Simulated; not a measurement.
# Si under changes of volume

One of the cells (14.950 Å³/atom); the others are scaled copies at fixed shape and fractional positions:

```
Si
1.0
    -2.37137    2.37137    1.32927
     2.37137   -2.37137    1.32927
     2.37137    2.37137   -1.32927
Si
2
Direct
  0.50000 0.50000 0.00000
  0.25000 0.75000 0.50000
```

This isn't the form of Si at room conditions, which is diamond.

```yaml
Program: an electronic-structure code
Functional: HSE06
Potentials_or_basis: built-in PAW
Cutoff: "420 eV (not typed: the program's choice for these potentials)"
k_mesh: 8 × 8 × 8
Occupations: fermi-dirac, width 0.05 eV
Spin: no spin polarisation
```

```csv
volume (Å³/atom),energy over the lowest point (meV/atom),pressure (GPa)
14.053,?,?
14.352,16.23,7.2
14.651,5.68,4.2
14.950,0.46,1.5
15.249,0.00,-0.9
15.548,3.78,-3.0
15.847,11.32,-4.9
```

What does the run at 14.053 Å³/atom give?

Energy over the lowest point 32.68 meV/atom; pressure 10.5 GPa.

Worked out: A Birch-Murnaghan fit of order 3 (a polynomial in V^(-2/3)) to the other rows has its minimum at 15.13 Å³/atom with B0 = V·E''(V) = 120 GPa and B' = 4.9 at fixed shape and positions, which overstates the stiffness. It gives 32.79 meV/atom at 14.053 Å³/atom, against the run's 32.68, and -dE/dV = 10.6 GPa, against 10.5.

Energies are extrapolated to zero smearing.

Caveats: the PAW data sets come from PBE, with cores solved anew for the run's functional, which leaves a small shift of forces and pressure; the thresholds are loose for stress.

Time and hardware: 7 timed runs behind this (HSE06 single point; inputs of 2 atoms) needed 18 to 29 s of wall time each (median 21 s), on one NVIDIA H100 GPU, with 2 threads of AMD EPYC 7R13 (Zen 3). The hosts were shared, so the times are rough. The program was a development build.
